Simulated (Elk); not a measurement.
# YB₂: Kohn–Sham core eigenvalues

```yaml
crystal:
  lattice:
    - [3.30420, 0.00000, 0.00000]
    - [-1.65210, 2.86152, 0.00000]
    - [0.00000, 0.00000, 3.84650]
  atoms:
    - { symbol: Y, position: [0.00000, 0.00000, 0.00000] }
    - { symbol: B, position: [0.33333, 0.66667, 0.50000] }
    - { symbol: B, position: [0.66667, 0.33333, 0.50000] }
```

Atoms are numbered in the order listed.

The cell comes from COD entry 1510853, which wasn't checked; take it as a given geometry.

Spin polarisation is left out, and whether a magnetic state lies lower isn't shown here.

Computed with DFT, PBE, all-electron APW+lo, Dirac cores, scalar-relativistic bands in Elk 11.2.3 with local patches.

The runs use a Γ-centred 10×10×8 k mesh, Fermi–Dirac smearing of 0.0272 eV, R·Kmax = 8 on the mean sphere radius, lmax = 10, no spin polarisation; no run of a second program bears this one out, and levels, gaps and moments can depend on Elk's basis and start.

Levels are Kohn–Sham eigenvalues in eV below the Fermi level. Cores are solved by the Dirac equation on point nuclei, without Breit or QED terms; the bands are scalar-relativistic. These are initial-state values: measured binding energies are usually larger (except deep s levels of the heaviest atoms), while splittings and shifts carry over better.

Y1 (sphere radius 2.38 bohr, 36.55 e inside): 1s 16853.1, 2s 2302.8, 2p1/2 2101.4, 2p3/2 2024.6, 3s 361.47, 3p1/2 287.39, 3p3/2 275.40, 3d3/2 145.09, 3d5/2 142.94

List the core levels of B2.

1s 172.51.

The Elk run behind this (3 atoms in its input) took 79 s of wall time on one thread (processor not recorded).
